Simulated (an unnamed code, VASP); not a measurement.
# Cross-check of CaGe2Pd2 between VASP and the unnamed code, part 2 of 2

Wanted: the spread between two codes on one cell, functional and k mesh. The structure shown comes from an earlier run, which isn't shown and may have moved the atoms alone.

VASP 6.6.1 and the unnamed code.

So far: The structure; the unnamed code: elastic constants, LDA.

## 3. VASP: elastic constants, LDA

Level of this step: LDA; plane waves and PAW (Ca_sv, Ge_d, Pd) (VASP).

The same cell, functional (in two slightly different forms), mesh and smearing now go to VASP, with its own data sets.

Lines of VASP's logs that name or quote its potential files are left out.

INCAR

```
SYSTEM = CaGe2Pd2
PREC = Accurate
ENCUT = 500
EDIFF = 1E-08
NELM = 120
ISMEAR = 1
SIGMA = 0.25
LREAL = .FALSE.
ALGO = Normal
GGA = PW92
NBANDS = 35
LASPH = .TRUE.
LORBIT = 11
LWAVE = .FALSE.
LCHARG = .FALSE.
ISIF = 3
IBRION = 6
NFREE = 2
POTIM = 0.015
NSW = 1
GGA_COMPAT = .FALSE.
KPAR = 2
```

POSCAR

```
CaGe2Pd2
1.0
   -2.0734408522      2.0734408522      5.1545167240
    2.0734408522     -2.0734408522      5.1545167240
    2.0734408522      2.0734408522     -5.1545167240
Ca Ge Pd
1 2 2
Direct
    0.0000000000      0.0000000000      0.0000000000
    0.3805014013      0.3805014013      0.0000000000
    0.6194985987      0.6194985987      0.0000000000
    0.7500000000      0.2500000000      0.5000000000
    0.2500000000      0.7500000000      0.5000000000
```

KPOINTS

```
Automatic mesh
0
Gamma
4 4 4
0 0 0
```

PAW data sets: Ca_sv, Ge_d and Pd (LDA family, release 64).

On the command line:

```sh
$ mpirun -np 2 vasp_std
```

Numbers of over 12 decimals in the logs are rounded to 6 here.

Output:

```text
[banner, memory and clock lines left out]
running    2 mpi-ranks, on    1 nodes
 distrk:  each k-point on    1 cores,    2 groups
 distr:  one band on    1 cores,    1 groups

 POSCAR found type information on POSCAR CaGePd
 POSCAR found :  3 types and       5 ions
|                                                                             |
|               ----> ADVICE to this user running VASP <----                  |
|                                                                             |
|     You enforced a specific xc type in the INCAR file but a different       |
|     [... a line on the potential file left out ...]
|     I HOPE YOU KNOW WHAT YOU ARE DOING!                                     |
|                                                                             |

 LDA part: xc-table for (Slater(with rela. corr.)+PW92), standard interpolation
 POSCAR, INCAR and KPOINTS ok, starting setup
 FFT: planning ... GRIDC
 FFT: planning ... GRID_SOFT
 FFT: planning ... GRID
 WAVECAR not read
 entering main loop
       N       E                     dE             d eps       ncg     rms          rms(c)
DAV:   1     0.588043903588E+03    0.58804E+03   -0.27554E+04  1105   0.359E+03
DAV:   2     0.596282629760E+02   -0.52842E+03   -0.51586E+03   918   0.856E+02
DAV:   3    -0.243491105416E+02   -0.83977E+02   -0.82023E+02   955   0.197E+02
DAV:   4    -0.301969187767E+02   -0.58478E+01   -0.57780E+01  1348   0.583E+01
DAV:   5    -0.304206246910E+02   -0.22371E+00   -0.22333E+00  1380   0.969E+00    0.125E+01
DAV:   6    -0.297973458058E+02    0.62328E+00   -0.98145E+00  1102   0.172E+01    0.708E+00
DAV:   7    -0.293847152043E+02    0.41263E+00   -0.19880E+00  1048   0.970E+00    0.372E+00
DAV:   8    -0.293454869458E+02    0.39228E-01   -0.27428E-01  1166   0.337E+00    0.930E-01
DAV:   9    -0.293301127777E+02    0.15374E-01   -0.71658E-02  1283   0.193E+00    0.219E-01
DAV:  10    -0.293298358310E+02    0.27695E-03   -0.52996E-03  1246   0.519E-01    0.124E-01
DAV:  11    -0.293297784139E+02    0.57417E-04   -0.43411E-04  1115   0.120E-01    0.354E-02
DAV:  12    -0.293297812822E+02   -0.28683E-05   -0.29577E-05  1187   0.433E-02    0.139E-02
DAV:  13    -0.293297812104E+02    0.71795E-07   -0.46328E-06  1465   0.117E-02    0.286E-03
DAV:  14    -0.293297811798E+02    0.30657E-07   -0.33607E-07  1238   0.530E-03    0.805E-04
DAV:  15    -0.293297811766E+02    0.31523E-08   -0.36071E-08  1097   0.138E-03
   1 F= -.29329781E+02 E0= -.29332030E+02  d E =0.674674E-02
[... from here on, the cycles between the ionic steps are left out ...]
   2 F= -.29321495E+02 E0= -.29322573E+02  d E =0.323439E-02
  18 F= -.29328891E+02 E0= -.29331139E+02  d E =0.674470E-02
  19 F= -.29328891E+02 E0= -.29331139E+02  d E =0.674453E-02
  20 F= -.29328856E+02 E0= -.29331388E+02  d E =0.759623E-02
  21 F= -.29327815E+02 E0= -.29329708E+02  d E =0.567864E-02
  22 F= -.29328845E+02 E0= -.29331092E+02  d E =0.673822E-02
  23 F= -.29328845E+02 E0= -.29331091E+02  d E =0.673802E-02
  24 F= -.29329103E+02 E0= -.29331344E+02  d E =0.672111E-02
 Finite differences progress:
  Degree of freedom:  12/ 12
  Displacement:        1/  2
  Total:              23/ 24
 bond charge predicted
       N       E                     dE             d eps       ncg     rms          rms(c)
DAV:   1    -0.293240176255E+02    0.50856E-02   -0.43610E+00  1535   0.730E+00    0.160E-01
DAV:   2    -0.293294564733E+02   -0.54388E-02   -0.59021E-02  1712   0.162E+00    0.136E-01
DAV:   3    -0.293294002061E+02    0.56267E-04   -0.23195E-03  1798   0.307E-01    0.109E-01
DAV:   4    -0.293291163216E+02    0.28388E-03   -0.88229E-04  1528   0.185E-01    0.350E-02
DAV:   5    -0.293291230991E+02   -0.67776E-05   -0.20899E-04  1662   0.181E-01    0.298E-02
DAV:   6    -0.293291074740E+02    0.15625E-04   -0.31225E-05  1713   0.713E-02    0.162E-02
DAV:   7    -0.293291033961E+02    0.40778E-05   -0.14218E-05  1376   0.178E-02    0.518E-03
DAV:   8    -0.293291032290E+02    0.16709E-06   -0.17502E-06  1762   0.213E-02    0.926E-04
DAV:   9    -0.293291032306E+02   -0.15507E-08   -0.74796E-08  1583   0.335E-03
  25 F= -.29329103E+02 E0= -.29331344E+02  d E =0.672085E-02
 Finite differences progress:
  Degree of freedom:  12/ 12
  Displacement:        2/  2
  Total:              24/ 24
```

OUTCAR, selected parts (step 3):

```text
ion  position               nearest neighbor table
   1  0.000  0.000  0.000-   4 3.31   5 3.31   4 3.31   5 3.31   4 3.31   5 3.31   4 3.31   5 3.31

  LATTYP: Found a body centered tetragonal cell.
 ALAT       =     4.1468817044
 C/A-ratio  =     2.4859723963

 Subroutine GETGRP returns: Found 16 space group operations
 (whereof 16 operations were pure point group operations)

The static configuration has the point symmetry D_4h.

 Found     13 irreducible k-points:

   k-points           NKPTS =     13   k-points in BZ     NKDIM =     13   number of bands    NBANDS=     35

   dimension x,y,z NGX =    48 NGY =   48 NGZ =   48
   dimension x,y,z NGXF=    96 NGYF=   96 NGZF=   96

   ENCUT  =  500.0 eV  36.75 Ry    6.06 a.u.  10.81 10.81 10.81*2*pi/ulx,y,z

   NELECT =      58.0000    total number of electrons

 k-points in reciprocal lattice and weights: Automatic mesh
   0.00000000  0.00000000  0.00000000       0.016
   0.25000000  0.00000000  0.00000000       0.125
   0.50000000  0.00000000  0.00000000       0.062
   0.25000000  0.25000000  0.00000000       0.125
   0.50000000  0.25000000  0.00000000       0.250
  -0.25000000  0.25000000  0.00000000       0.062
   0.50000000  0.50000000  0.00000000       0.031
   0.25000000  0.25000000  0.25000000       0.031
  -0.25000000  0.25000000  0.25000000       0.062
   0.50000000  0.50000000  0.25000000       0.062
  -0.25000000  0.50000000  0.25000000       0.125
  -0.25000000 -0.25000000  0.25000000       0.031
   0.50000000  0.50000000  0.50000000       0.016

 average (electrostatic) potential at core
       1 -41.9158       2 -72.5476       3 -72.5514       4 -73.9931       5 -73.9931

 E-fermi :   7.4823

 k-point     1 :       0.0000    0.0000    0.0000
  band No.  band energies     occupation
    ...
     25       5.0826      2.00000
     26       5.1092      2.00000
     27       6.0129      2.00000
     28       6.8034      2.00084
     29       6.8096      2.00095
     30       8.2741     -0.00007
     31       9.2201     -0.00000
     32       9.2309     -0.00000
     33      10.5740     -0.00000
     34      11.0408     -0.00000
    ...

 k-point     2 :       0.2500    0.0000    0.0000
  band No.  band energies     occupation
    ...
     25       4.7010      2.00000
     26       4.8879      2.00000
     27       5.1597      2.00000
     28       5.5781      2.00000
     29       7.4447      1.25151
     30       7.7617     -0.06685
     31       8.9375     -0.00000
     32      10.0360     -0.00000
     33      11.2779     -0.00000
     34      11.5725     -0.00000
    ...

 k-point     3 :       0.5000    0.0000    0.0000
  band No.  band energies     occupation
    ...
     24       3.8171      2.00000
     25       4.0709      2.00000
     26       4.0996      2.00000
     27       4.5655      2.00000
     28       5.7154      2.00000
     29       7.6214      0.20097
     30       8.9556     -0.00000
     31       9.4731     -0.00000
     32      10.4371     -0.00000
     33      10.9373     -0.00000
    ...

  Total        0.2915010      0.1392022      0.2064490      0.0000000      0.0000000      0.0000000
  in kB        5.2688922      2.5160859      3.7315748      0.0000000      0.0000000      0.0000000
  external PRESSURE =       3.8388510 kB  Pullay stress =       0.0000000 kB

  energy-cutoff  :      500.00
  volume of cell :       88.64
      direct lattice vectors                 reciprocal lattice vectors
    -2.073440852  2.073440852  5.154516724     0.000000000  0.241145051  0.097002304
     2.073440852 -2.073440852  5.154516724     0.241145051  0.000000000  0.097002304
[...]
YZ           0.0000      0.0000      0.0000      0.0000    674.0118      0.0000
 ZX           0.0000      0.0000     -0.0000      0.0000      0.0000    674.0118
 --------------------------------------------------------------------------------

 Eigenvectors and eigenvalues of the dynamical matrix
 ----------------------------------------------------

   1 f  =    8.004109 THz    50.291301 2PiTHz  266.988341 cm-1    33.102321 meV
             X         Y         Z           dx          dy          dz
      0.000000  0.000000  0.000000     0.000000    0.000000    0.000000
      0.000000  0.000000  3.922602     0.000000   -0.000000   -0.707107
      0.000000  0.000000  6.386432     0.000000   -0.000000    0.707107
      0.000000  2.073441  2.577258    -0.000000    0.000000   -0.000000
      2.073441  0.000000  2.577258    -0.000000    0.000000    0.000000

   2 f  =    6.484203 THz    40.741449 2PiTHz  216.289733 cm-1    26.816497 meV
             X         Y         Z           dx          dy          dz
      0.000000  0.000000  0.000000     0.000000    0.000000    0.000000
      0.000000  0.000000  3.922602    -0.389516    0.353071   -0.000000
      0.000000  0.000000  6.386432     0.389516   -0.353071    0.000000
      0.000000  2.073441  2.577258    -0.350367   -0.317585   -0.000000
      2.073441  0.000000  2.577258     0.350367    0.317585   -0.000000

   3 f  =    6.484203 THz    40.741449 2PiTHz  216.289733 cm-1    26.816497 meV
             X         Y         Z           dx          dy          dz
      0.000000  0.000000  0.000000    -0.000000    0.000000    0.000000
      0.000000  0.000000  3.922602    -0.353071   -0.389516   -0.000000
      0.000000  0.000000  6.386432     0.353071    0.389516   -0.000000
      0.000000  2.073441  2.577258    -0.317585    0.350367   -0.000000
      2.073441  0.000000  2.577258     0.317585   -0.350367    0.000000

   4 f  =    6.312085 THz    39.660000 2PiTHz  210.548495 cm-1    26.104675 meV
             X         Y         Z           dx          dy          dz
      0.000000  0.000000  0.000000     0.014961   -0.283371   -0.000000
      0.000000  0.000000  3.922602    -0.029689    0.562333   -0.000000
      0.000000  0.000000  6.386432    -0.029689    0.562333    0.000000
      0.000000  2.073441  2.577258     0.019912   -0.377150    0.000000
      2.073441  0.000000  2.577258     0.019912   -0.377150    0.000000

   5 f  =    6.312085 THz    39.660000 2PiTHz  210.548495 cm-1    26.104675 meV
             X         Y         Z           dx          dy          dz
      0.000000  0.000000  0.000000    -0.283371   -0.014961   -0.000000
      0.000000  0.000000  3.922602     0.562333    0.029689    0.000000
      0.000000  0.000000  6.386432     0.562333    0.029689   -0.000000
      0.000000  2.073441  2.577258    -0.377150   -0.019912   -0.000000
      2.073441  0.000000  2.577258    -0.377150   -0.019912   -0.000000

   6 f  =    6.131406 THz    38.524757 2PiTHz  204.521675 cm-1    25.357445 meV
             X         Y         Z           dx          dy          dz
      0.000000  0.000000  0.000000    -0.000000    0.000000    0.025678
      0.000000  0.000000  3.922602     0.000000   -0.000000   -0.549091
      0.000000  0.000000  6.386432     0.000000   -0.000000   -0.549091
      0.000000  2.073441  2.577258    -0.000000    0.000000    0.445162
      2.073441  0.000000  2.577258    -0.000000    0.000000    0.445162

   7 f  =    4.709818 THz    29.592661 2PiTHz  157.102627 cm-1    19.478234 meV
             X         Y         Z           dx          dy          dz
      0.000000  0.000000  0.000000    -0.000000   -0.000000    0.947808
      0.000000  0.000000  3.922602     0.000000   -0.000000   -0.128196
      0.000000  0.000000  6.386432    -0.000000    0.000000   -0.128196
      0.000000  2.073441  2.577258     0.000000    0.000000   -0.185460
      2.073441  0.000000  2.577258     0.000000    0.000000   -0.185460

   8 f  =    4.200683 THz    26.393672 2PiTHz  140.119714 cm-1    17.372623 meV
             X         Y         Z           dx          dy          dz
      0.000000  0.000000  0.000000     0.538867   -0.726728   -0.000000
      0.000000  0.000000  3.922602     0.015910   -0.021456    0.000000
      0.000000  0.000000  6.386432     0.015910   -0.021456   -0.000000
      0.000000  2.073441  2.577258    -0.178717    0.241022    0.000000
      2.073441  0.000000  2.577258    -0.178717    0.241022   -0.000000

   9 f  =    4.200683 THz    26.393672 2PiTHz  140.119714 cm-1    17.372623 meV
             X         Y         Z           dx          dy          dz
      0.000000  0.000000  0.000000    -0.726728   -0.538867   -0.000000
      0.000000  0.000000  3.922602    -0.021456   -0.015910   -0.000000
      0.000000  0.000000  6.386432    -0.021456   -0.015910    0.000000
      0.000000  2.073441  2.577258     0.241022    0.178717    0.000000
      2.073441  0.000000  2.577258     0.241022    0.178717    0.000000

  10 f  =    3.356044 THz    21.086644 2PiTHz  111.945566 cm-1    13.879475 meV
             X         Y         Z           dx          dy          dz
      0.000000  0.000000  0.000000    -0.000000   -0.000000   -0.000000
      0.000000  0.000000  3.922602    -0.000000    0.000000   -0.000000
      0.000000  0.000000  6.386432     0.000000   -0.000000   -0.000000
      0.000000  2.073441  2.577258     0.000000    0.000000   -0.707107
      2.073441  0.000000  2.577258    -0.000000   -0.000000    0.707107

  11 f  =    2.971302 THz    18.669244 2PiTHz   99.111982 cm-1    12.288314 meV
             X         Y         Z           dx          dy          dz
      0.000000  0.000000  0.000000    -0.000000   -0.000000    0.000000
      0.000000  0.000000  3.922602     0.009749    0.472782   -0.000000
      0.000000  0.000000  6.386432    -0.009749   -0.472782   -0.000000
      0.000000  2.073441  2.577258    -0.010838    0.525609   -0.000000
      2.073441  0.000000  2.577258     0.010838   -0.525609   -0.000000

  12 f  =    2.971302 THz    18.669244 2PiTHz   99.111982 cm-1    12.288314 meV
             X         Y         Z           dx          dy          dz
      0.000000  0.000000  0.000000     0.000000    0.000000   -0.000000
      0.000000  0.000000  3.922602     0.472782   -0.009749    0.000000
      0.000000  0.000000  6.386432    -0.472782    0.009749   -0.000000
      0.000000  2.073441  2.577258    -0.525609   -0.010838    0.000000
      2.073441  0.000000  2.577258     0.525609    0.010838    0.000000

  13 f/i=    0.003074 THz     0.019314 2PiTHz    0.102536 cm-1     0.012713 meV
             X         Y         Z           dx          dy          dz
      0.000000  0.000000  0.000000    -0.079859   -0.307552   -0.000000
      0.000000  0.000000  3.922602    -0.107275   -0.413133   -0.000000
      0.000000  0.000000  6.386432    -0.107275   -0.413133   -0.000000
      0.000000  2.073441  2.577258    -0.129946   -0.500444   -0.000000
      2.073441  0.000000  2.577258    -0.129946   -0.500444   -0.000000

  14 f/i=    0.003074 THz     0.019314 2PiTHz    0.102536 cm-1     0.012713 meV
             X         Y         Z           dx          dy          dz
      0.000000  0.000000  0.000000     0.307552   -0.079859    0.000000
      0.000000  0.000000  3.922602     0.413133   -0.107275    0.000000
      0.000000  0.000000  6.386432     0.413133   -0.107275    0.000000
      0.000000  2.073441  2.577258     0.500444   -0.129946    0.000000
      2.073441  0.000000  2.577258     0.500444   -0.129946    0.000000

  15 f/i=    0.004152 THz     0.026086 2PiTHz    0.138484 cm-1     0.017170 meV
             X         Y         Z           dx          dy          dz
      0.000000  0.000000  0.000000    -0.000000   -0.000000    0.317805
      0.000000  0.000000  3.922602    -0.000000   -0.000000    0.426691
      0.000000  0.000000  6.386432    -0.000000   -0.000000    0.426691
      0.000000  2.073441  2.577258    -0.000000   -0.000000    0.517141
      2.073441  0.000000  2.577258    -0.000000   -0.000000    0.517141

 ELASTIC MODULI CONTR FROM IONIC RELAXATION (kBar)
 Direction    XX          YY          ZZ          XY          YZ          ZX
 --------------------------------------------------------------------------------
 XX        -372.9143      6.2518    -24.7051      0.0000      0.0000     -0.0000
 YY           6.2518   -372.9143    -24.7051      0.0000      0.0000     -0.0000
 ZZ         -24.7051    -24.7051     -3.3292      0.0000      0.0000     -0.0000
 XY           0.0000      0.0000      0.0000      0.0000      0.0000      0.0000
 YZ           0.0000      0.0000      0.0000      0.0000   -265.8557     -0.0000
 ZX          -0.0000     -0.0000     -0.0000      0.0000     -0.0000   -265.8561
 --------------------------------------------------------------------------------

 TOTAL ELASTIC MODULI (kBar)
 Direction    XX          YY          ZZ          XY          YZ          ZX
 --------------------------------------------------------------------------------
 XX        1517.2405    819.4625    934.1376      0.0000      0.0000     -0.0000
 YY         819.4625   1517.2405    934.1376      0.0000      0.0000     -0.0000
 ZZ         934.1376    934.1376   1757.7948      0.0000      0.0000     -0.0000
 XY           0.0000      0.0000      0.0000    576.3852      0.0000      0.0000
 YZ           0.0000      0.0000      0.0000      0.0000    408.1561     -0.0000
 ZX          -0.0000     -0.0000     -0.0000      0.0000     -0.0000    408.1557
 --------------------------------------------------------------------------------

 total charge
# of ion       s       p       d       tot
------------------------------------------
    1        2.035   5.847   0.269   8.151
    2        1.141   1.265  10.077  12.483
    3        1.141   1.265  10.077  12.483
    4        0.509   0.583   8.586   9.678
    5        0.509   0.583   8.586   9.678
--------------------------------------------------
tot          5.335   9.542  37.594  52.472

[... 3 further parts left out ...]
```

CONTCAR:

```
CaGe2Pd2
   1.00000000000000
    -2.0734408522000001    2.0734408522000001    5.1545167239999996
     2.0734408522000001   -2.0734408522000001    5.1545167239999996
     2.0734408522000001    2.0734408522000001   -5.1545167239999996
  Ca              Ge              Pd
     1     2     2
Direct
     0.0000000000000000    0.0000000000000000    0.0000000000000000
     0.3805014013000019    0.3805014013000019    0.0000000000000000
     0.6194985986999981    0.6194985986999981    0.0000000000000000
     0.7485449654348625    0.2485449654348624    0.5000000000000001
     0.2500000000000000    0.7500000000000000    0.5000000000000000
```

Levels, forces or a CONTCAR printed for this step are those of its last displaced cell, not of the structure at rest.

## 4. Comparison

Known differences besides the potentials themselves: the data sets hold 74 valence electrons in the unnamed code (on its default PAW (the set named soft_2) files) and 58 in VASP; the cutoff is 420 eV in the unnamed code and 500 eV in VASP; VASP's log shows a relativistic correction to its local exchange, the unnamed code's none; VASP takes each elastic constant from one size of strain, the unnamed code from those that its log lists. Total energies have different zeros and are not compared.

The two programs side by side:

```tsv
quantity	unnamed code	VASP	difference
C11 (GPa)	150.8	151.7	-0.64 %
C22 (GPa)	150.8	151.7	-0.64 %
C33 (GPa)	174.1	175.8	-0.94 %
C12 (GPa)	79.8	82.0	-2.59 %
C13 (GPa)	91.4	93.4	-2.15 %
C23 (GPa)	91.4	93.4	-2.15 %
C44 (GPa)	40.3	40.8	-1.36 %
C55 (GPa)	40.3	40.8	-1.36 %
C66 (GPa)	57.4	57.6	-0.38 %
```

## 5. Summary of results

* difference in C12 (elastic constants, LDA): -2.6 %

What this shows: The difference in C12 is -2.6 % (elastic constants, LDA), within the 5 % picked in this series as the mark of a large difference. The data sets hold unlike numbers of valence electrons (74 in the unnamed code and 58 in VASP), so part of the differences may come from the potentials. How closely two codes agree says nothing of how well the functional describes the real material.

[Lines on the potential files, build, host, timing and source positions are cut from VASP's logs without a mark.]

[Logs are printed without paths, hosts, clocks, repeated set-up lines and the standing remarks that a program may print on its own settings, such as how far it seeks lower states.]

[Hosts, paths, dates, database ids (printed as entryN), source tags and the programs' standing remarks are cut or masked in the printed files.]

[VASP runs that did not converge can be left out without a line of their own.]
